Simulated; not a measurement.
Superlattices of relaxed bulk Mo (Im-3m, 15.78 Å³/atom, gap on the mesh 0.00 eV) and Ta in the same structure; m/n counts planes of the exchanged element, first for Mo. Cell and atoms are relaxed, and the formation energy counts from both relaxed end members.

These are results of DFT PBE, scalar-relativistic, plane waves, PAW, not measurements.

Cutoff 420 eV; k points 12×12×4 on the computed 8-atom cell (Γ-centred); Gaussian smearing, width 0.10 eV; no spin polarisation.

Start (4/4 along [001]):

```yaml
crystal:
  lattice:
    - [3.23963, 0.00000, 0.00000]
    - [0.00000, 3.23963, 0.00000]
    - [0.00000, 0.00000, 12.95851]
  atoms:
    - { symbol: Mo, position: [0.00000, 0.00000, 0.00000] }
    - { symbol: Mo, position: [0.50000, 0.50000, 0.12500] }
    - { symbol: Mo, position: [0.00000, 0.00000, 0.25000] }
    - { symbol: Mo, position: [0.50000, 0.50000, 0.37500] }
    - { symbol: Ta, position: [0.00000, 0.00000, 0.50000] }
    - { symbol: Ta, position: [0.50000, 0.50000, 0.62500] }
    - { symbol: Ta, position: [0.00000, 0.00000, 0.75000] }
    - { symbol: Ta, position: [0.50000, 0.50000, 0.87500] }
```

**Question.** Give the relaxed structure and its energy.

**Answer.** The free energy falls by 35 meV/atom.

| Item | Value |
| --- | --- |
| formation energy (meV/atom) | -69.4 |
| volume (Å³/atom) | 16.95 |
| gap on the mesh (eV) | 0 |

Relaxed structure:
```xyz
8
Lattice="3.2139 0.0000 0.0000 0.0000 3.2139 0.0000 0.0000 0.0000 13.1288" Properties=species:S:1:pos:R:3 pbc="T T T"
Mo    0.0000    0.0000    0.1303
Mo    1.6069    1.6069    1.6634
Mo    0.0000    0.0000    3.2599
Mo    1.6069    1.6069    4.7930
Ta    0.0000    0.0000    6.4314
Ta    1.6069    1.6069    8.1684
Ta    0.0000    0.0000    9.8837
Ta    1.6069    1.6069   11.6207
```

Spin-orbit coupling is left out, which matters for the bands of heavy elements.

Small energy differences in metals hang on the k mesh (about 10 mJ/m² or 1 to 2 meV/atom on the mesh of the relaxation).

Time: 2.5 min on 2 threads of Arm Neoverse V2, with other jobs on the host, peak memory 0.8 GiB.